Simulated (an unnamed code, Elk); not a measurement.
**Density of states of HgTe**

```cif
data_structure
_symmetry_space_group_name_H-M 'F-43m'
_symmetry_Int_Tables_number 216
_cell_length_a 6.4470
_cell_length_b 6.4470
_cell_length_c 6.4470
_cell_angle_alpha 90.000
_cell_angle_beta 90.000
_cell_angle_gamma 90.000
_cell_volume 267.96
loop_
_atom_site_label
_atom_site_type_symbol
_atom_site_symmetry_multiplicity
_atom_site_Wyckoff_symbol
_atom_site_fract_x
_atom_site_fract_y
_atom_site_fract_z
_atom_site_occupancy
Hg1 Hg 4 a 0.00000 0.00000 0.00000 1
Te1 Te 4 c 0.25000 0.25000 0.25000 1
```

The runs use the primitive cell with vectors (0.000, 3.224, 3.224), (3.224, 0.000, 3.224), (3.224, 3.224, 0.000) Å, to which the k mesh refers.

The cell is COD entry 1539232, as deposited and not checked against the literature; nothing was relaxed.

No spin–orbit coupling, which matters for the heavy atoms here.

Theory: Elk 11.2.3 with local patches, DFT, PBE, all-electron APW+lo, Dirac cores, scalar-relativistic bands.

Numerical set-up: a Γ-centred 9×9×9 k mesh, Fermi–Dirac smearing of 0.0816 eV, R·Kmax = 8 on the mean sphere radius, lmax = 10, no spin polarisation; the unnamed code's LAPW agrees with Elk's plain run of this crystal in finding no gap (where the two part, Elk's levels and gaps are left out).

States per eV and cell, averaged over 0.4 eV, from -12.5 to 6.6 eV, with energies (bin centres) from the Fermi level; empty bins are left out. The partial columns, the largest 3 alone, are parts inside the muffin-tin spheres by angular momentum, or the part between the spheres (interstitial), summed over atoms of an element.

| E (eV) | total | Hg d | interstitial | Te p |
| --- | --- | --- | --- | --- |
| -12.4 | 0.08 | 0.00 | 0.03 | 0.00 |
| -12.0 | 1.04 | 0.04 | 0.36 | 0.00 |
| -11.6 | 3.11 | 0.20 | 0.99 | 0.00 |
| -11.2 | 0.97 | 0.07 | 0.30 | 0.00 |
| -7.7 | 2.51 | 2.06 | 0.32 | 0.10 |
| -7.4 | 11.26 | 9.54 | 1.28 | 0.32 |
| -7.0 | 9.44 | 8.26 | 0.91 | 0.10 |
| -6.6 | 2.44 | 1.98 | 0.27 | 0.03 |
| -6.2 | 0.30 | 0.24 | 0.03 | 0.00 |
| -5.8 | 0.53 | 0.06 | 0.22 | 0.08 |
| -5.4 | 1.73 | 0.22 | 0.70 | 0.25 |
| -5.0 | 1.03 | 0.16 | 0.40 | 0.15 |
| -4.7 | 0.59 | 0.10 | 0.22 | 0.08 |
| -4.3 | 0.41 | 0.07 | 0.15 | 0.06 |
| -3.9 | 0.30 | 0.05 | 0.11 | 0.04 |
| -3.5 | 0.22 | 0.03 | 0.08 | 0.03 |
| -3.1 | 0.77 | 0.06 | 0.39 | 0.20 |
| -2.7 | 1.64 | 0.11 | 0.86 | 0.47 |
| -2.3 | 1.93 | 0.14 | 0.98 | 0.60 |
| -2.0 | 2.02 | 0.16 | 0.99 | 0.67 |
| -1.6 | 1.90 | 0.16 | 0.89 | 0.67 |
| -1.2 | 1.47 | 0.14 | 0.66 | 0.55 |
| -0.8 | 0.74 | 0.08 | 0.32 | 0.29 |
| -0.4 | 0.27 | 0.03 | 0.11 | 0.11 |
| 0.0 | 0.03 | 0.00 | 0.01 | 0.01 |
| 0.4 | 0.03 | 0.00 | 0.01 | 0.01 |
| 0.7 | 0.19 | 0.01 | 0.08 | 0.04 |
| 1.1 | 0.59 | 0.01 | 0.25 | 0.12 |
| 1.5 | 0.91 | 0.02 | 0.39 | 0.20 |
| 1.9 | 1.61 | 0.05 | 0.74 | 0.35 |
| 2.3 | 1.46 | 0.05 | 0.68 | 0.32 |
| 2.7 | 0.57 | 0.02 | 0.30 | 0.10 |
| 3.1 | 0.47 | 0.02 | 0.32 | 0.03 |
| 3.4 | 0.69 | 0.02 | 0.47 | 0.04 |
| 3.8 | 1.10 | 0.03 | 0.74 | 0.09 |
| 4.2 | 1.79 | 0.06 | 1.21 | 0.15 |
| 4.6 | 1.39 | 0.04 | 0.94 | 0.10 |
| 5.0 | 1.53 | 0.04 | 1.01 | 0.11 |
| 5.4 | 2.13 | 0.06 | 1.41 | 0.18 |
| 5.8 | 1.43 | 0.04 | 0.94 | 0.15 |
| 6.1 | 1.16 | 0.04 | 0.74 | 0.15 |
| 6.5 | 1.46 | 0.05 | 0.94 | 0.19 |

Task: Which of the resolved shells contributes most within 0.3 eV of the Fermi level?

Result: Te p, with 41 % of all states there; Hg d follows with 12 %.

Task: Where is the centre of the filled Hg d states between -15 eV and the top of the filled states?

Result: -6.95 eV from the Fermi level.

Wall times with 2 atoms in the input: unnamed code, 43 s on one thread (processor not recorded). The unnamed code was a development build.
